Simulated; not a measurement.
**Germanium, diamond: revPBE0 at the revPBE geometry**

Aim: see what exact exchange does to the levels, and what it costs. Spin polarisation is left out. The cell comes from an earlier revPBE relaxation. Exact exchange is dear, so the k-mesh is coarse, and revPBE is run on the same mesh for comparison.

Program: an electronic-structure code. Level of theory: DFT, plane waves (420 eV) with PBE-made PAW files, scalar-relativistic; functionals as named at each step. These are calculated values, not measurements.

**What is known from experiment.**

The values are for bulk germanium in the cubic diamond structure (Fd-3m); all but the Raman line are taken from reference works and serve as general guides rather than fine tests. The room-temperature lattice constant is 0.5658 nm [5] and the density at 298 K is 5.3234 g/cm³ [6]; the two agree to within 0.1%. At room temperature the linear thermal expansion coefficient is 5.8 × 10⁻⁶ /K and the specific heat is 0.31 J/(g K) [7]. The room-temperature elastic constants are C11 = 1.289, C12 = 0.483 and C44 = 0.671, in units of 10¹² dyn/cm² [3]. Coherent inelastic neutron scattering at room temperature puts the zone-centre optical phonon at 9.02 ± 0.02 THz [1]. Micro-Raman scattering with 488 nm excitation gives 301 cm⁻¹ for the same mode in a bulk reference sample [8], which agrees within the neutron uncertainty. At X the neutron frequencies are 2.38 ± 0.02 THz (TA), 7.14 ± 0.02 THz (the degenerate LA/LO mode) and 8.17 ± 0.03 THz (TO) [1]. At L they are 1.87 ± 0.02 THz (TA), 6.63 ± 0.04 THz (LA), 7.27 ± 0.02 THz (the optical mode of L1 symmetry) and 8.55 ± 0.03 THz (TO) [1].

The fundamental gap is indirect, from Γ8 to L6, and magnetotransmission at 1.5 K gives 0.744 ± 0.001 eV [4]. The 1S indirect exciton, measured at 2.1 and 5.1 K, lies at 0.74046 ± 0.00003 eV [4], lower by the exciton binding energy of roughly 4 meV, so it is not itself the band gap. The direct gap at Γ, from magnetoabsorption, is 0.898 ± 0.001 eV at 1.5 K and 0.805 ± 0.001 eV at 293 K [4], a fall of 0.093 eV on warming. Electroreflectance at 10 K gives a valence-band spin-orbit splitting of 0.297 eV [4]. A static calculation without spin-orbit coupling misses the rise of the valence-band top by a third of this splitting, about 0.1 eV, as well as the zero-point lowering of the gaps, and both omissions make its gaps larger. The pressure coefficients are 5 × 10⁻⁶ eV cm²/kgf for the indirect gap and 12 × 10⁻⁶ eV cm²/kgf for the direct gap [9], or about 0.05 and 0.12 eV/GPa. The static dielectric constant at room temperature is 16.0 [7].

Cyclotron and magnetophonon resonance over 30–100 K give electron masses at the L minimum of 0.0807 ± 0.0008 m0 (transverse) and 1.57 ± 0.03 m0 (longitudinal) [2]. At 30 K the electron mass at Γ is 0.0380 ± 0.0005 m0 from piezomagnetoreflectance, and the split-off hole mass is 0.095 ± 0.007 m0 from piezomagnetoabsorption [2]. Cyclotron resonance at 4 K, with the field along [100], [110] and [111] in turn, gives heavy-hole masses of 0.284 ± 0.001, 0.352 ± 0.004 and 0.376 ± 0.001 m0, and light-hole masses of 0.0438 ± 0.0003, 0.0430 ± 0.0003 and 0.0426 ± 0.0002 m0 [2]. These hole masses describe orbits around the field direction, not the band curvature along it.

Sources

[1] a printed reference work, on heat capacities and phonon frequencies of group IV semiconductors
[2] a printed reference work, on effective masses and transport in group IV semiconductors
[3] a printed reference work, on silicon and semiconductor properties for mechanical sensors
[4] a printed reference work, on band gaps and excitons of Group IV semiconductors
[5] a printed reference work, on introduction to compound semiconductors and their properties
[6] a printed reference work, on unit conversions and silicon and germanium properties
[7] a printed reference work, on semiconductor property tables for germanium, silicon, gallium arsenide
[8] "Defect-free high Sn-content GeSn on insulator grown by rapid melting growth" (2016, doi:10.1038/srep38386)
[9] a printed reference work, on pressure dependence of semiconductor energy gaps

This is context; the session makes no direct comparison.

## (1) The system as given

Symmetry: Fd-3m, No. 227, cubic system. The conventional cell has a = 5.811 Å, b = 5.811 Å, c = 5.811 Å, α = 90.00°, β = 90.00°, γ = 90.00°. Ge (site symmetry -43m) has 4 Ge at 2.52 Å as nearest neighbours.

Coordinates:

```xyz
2
Lattice="0.0000 2.9055 2.9055 2.9055 0.0000 2.9055 2.9055 2.9055 0.0000" Properties=species:S:1:pos:R:3 pbc="T T T"
Ge    2.9055    2.9055    2.9055
Ge    4.3583    4.3583    4.3583
```

## (2) revPBE, coarse mesh

The run with revPBE.

input.yaml reads:

```yaml
crystal:
  lattice:
    - [0.0, 2.905541917, 2.905541917]
    - [2.905541917, 0.0, 2.905541917]
    - [2.905541917, 2.905541917, 0.0]
  atoms:
    - { symbol: Ge, position: [0.5, 0.5, 0.5] }
    - { symbol: Ge, position: [0.75, 0.75, 0.75] }
hamiltonian:
  xc: revpbe
  pseudopotentials:
    kind: paw
    paw:
      Ge: "pseudopotentials/Ge.paw"
basis:
  ecutwfc: 420
  fft_grid_basis: typed
kpoints:
  mp_grid: { grid: [5, 5, 5], shift: [0, 0, 0] }
magnetization:
  spin_polarized: false
scf:
  occupations: { method: fermi_dirac, width: 0.1 }
```

Standard output, cut to the lines that bear on the results:

```text
Warning: RAYON_NUM_THREADS=4 ignored (pool sized by the plan → 4); use --threads N
[...]
Pseudopotentials: kind: paw
Pseudopotential: Ge, paw, valence charge 14, recommended cutoff 420 eV (normal), <dir>
Functional definition: revPBE
[...]
Crystal: 2 atoms, lattice volume = 49.058 Å³
Basis set: ecut = 420 eV, 941 PW (Γ)
Bands: 18, of which v1, the nominal top of the filled ones, is band 14 counted from 1 (13 counted from 0)
Symmetry: 48 space group operations
Space group: Fd-3m (ITA 227), of the structure as read, at distance tolerance 3.7e-5 Å
k-points: 10 of 125
[...]
SCF iter   1: F=—  HF=-8598.047794 eV  |F-HF|=—  |Δ(HF+E_count)|=         —  Δρ=1.67e-3  dr2=4.81e-4  ethr=1.77e-3  ⟨swp⟩=5.5  Hψ=820  notcnv=0
[...]
SCF iter   6: F=-8598.047142 eV  HF=-8598.047142 eV  |F-HF|=2.26e-10  |Δ(HF+E_count)|=   8.32e-8  Δρ=2.33e-6  dr2=1.13e-9  ethr=6.77e-11  ⟨swp⟩=1.0  Hψ=544  notcnv=0
[...]
SCF converged after 6 iterations
Free energy (F): -8598.047142 eV
[...]
E sigma→0 (E₀):  -8598.042461 eV
Entropy (-TS):   -0.009362 eV (-4.681 meV/atom)
Fermi energy:    7.566559 eV
[...]
```

Wall time 0.34 s (4 threads of an x86-64 CPU, shared host); peak memory 0.34 GiB.

## (3) revPBE0, coarse mesh

The run with revPBE0.

input.yaml, as its differences from that of step 2:

```diff
@@ -9,3 +9,3 @@
 hamiltonian:
-  xc: revpbe
+  xc: revpbe0
   pseudopotentials:
```

Standard output, cut to the lines that bear on the results:

```text
Warning: RAYON_NUM_THREADS=4 ignored (pool sized by the plan → 4); use --threads N
[...]
Pseudopotentials: kind: paw
Pseudopotential: Ge, paw, valence charge 14, recommended cutoff 420 eV (normal), <dir>
Functional definition: revPBE0
[...]
Crystal: 2 atoms, lattice volume = 49.058 Å³
Basis set: ecut = 420 eV, 941 PW (Γ)
Bands: 18, of which v1, the nominal top of the filled ones, is band 14 counted from 1 (13 counted from 0)
Symmetry: 48 space group operations
Space group: Fd-3m (ITA 227), of the structure as read, at distance tolerance 3.7e-5 Å
k-points: 10 of 125
[...]
SCF iter   1: F=—  HF=-8598.048325 eV  |F-HF|=—  |Δ(HF+E_count)|=         —  Δρ=1.18e-3  dr2=3.22e-4  ethr=1.77e-3  ⟨swp⟩=5.9  Hψ=675  notcnv=0
[...]
Frozen-core exchange: fock
[...]
SCF 2 stopped early in 5 iterations: F = -8597.716401 eV  dr2 = 8.58e-7
hybrid outer 1: dexx = +2.700e-2 eV, tail = 1.09e-4 eV
Frozen-core exchange: fock
[...]
hybrid outer 2: dexx = +1.497e-6 eV, tail = 1.23e-7 eV, Δε = 4.87e-3 eV (about 3.33e-4 eV left of the loop's levels)
hybrid SCF converged: 2 outer / 9 inner (+6 warm-up), last move |dexx| = 1.50e-6 eV, tail = 1.23e-7 eV
Stability not checked: this state was not tested for a lower state beside it, because the functional holds exact exchange (a hybrid, or Hartree-Fock), whose exchange loop this test does not read (fock_operator; see scf.lower_state_search)
Free energy (F): -8597.717213 eV
Frozen-core exchange: fock
[...]
E sigma→0 (E₀):  -8597.716827 eV
Entropy (-TS):   -0.000774 eV (-0.387 meV/atom)
Fermi energy:    7.402093 eV
[...]
--- Band table (eV; the first three rows and the last of 10) ---
  k-point 0: bands = ["-20.9565", "-20.9565", "-20.9565", "-20.9253", "-20.9253", "-20.7565", "-20.7565", "-20.7565", "-20.7450", "-20.7450", "-6.5306", "6.9990", "6.9990", "6.9990", "7.6933", "10.8229"]
[...]
  guard bands above this table: 2 of the run's 18 bands. The solve was not asked for them (output.publish_guard_bands: true or output.eigenvalues: true publishes all)
```

It took 2.9 s on 4 threads of an x86-64 CPU, shared host; peak memory 0.89 GiB.

## (4) Side by side

```csv
functional,gap on the mesh,Fermi energy (eV),SCF cycles,exchange loops,CPU time
revPBE,none (levels filled in part),7.567,6,-,0.48 s
revPBE0,0.69 eV,7.402,15,2,8.5 s
```

## (5) Results

| quantity | value |
| --- | --- |
| revPBE: gap | none (levels filled in part) |
| revPBE0: gap | 0.69 eV |
| revPBE0: SCF cycles, exchange loops | 15, 2 |
| revPBE0: CPU time over that of revPBE | 18 |

In words: revPBE shows no gap on this mesh, while revPBE0 opens one of 0.69 eV. The hybrid took 18 times as much CPU time as revPBE on the same settings. revPBE0 needed 2 outer loops of the exchange operator. The cell taken over is 8 % larger than the measured one (22.63 Å³/atom, COD), which weighs on all values here. Band edges may lie between mesh points, so the true gap at this level can be smaller. The total energies in the logs cannot be compared from one functional to another.
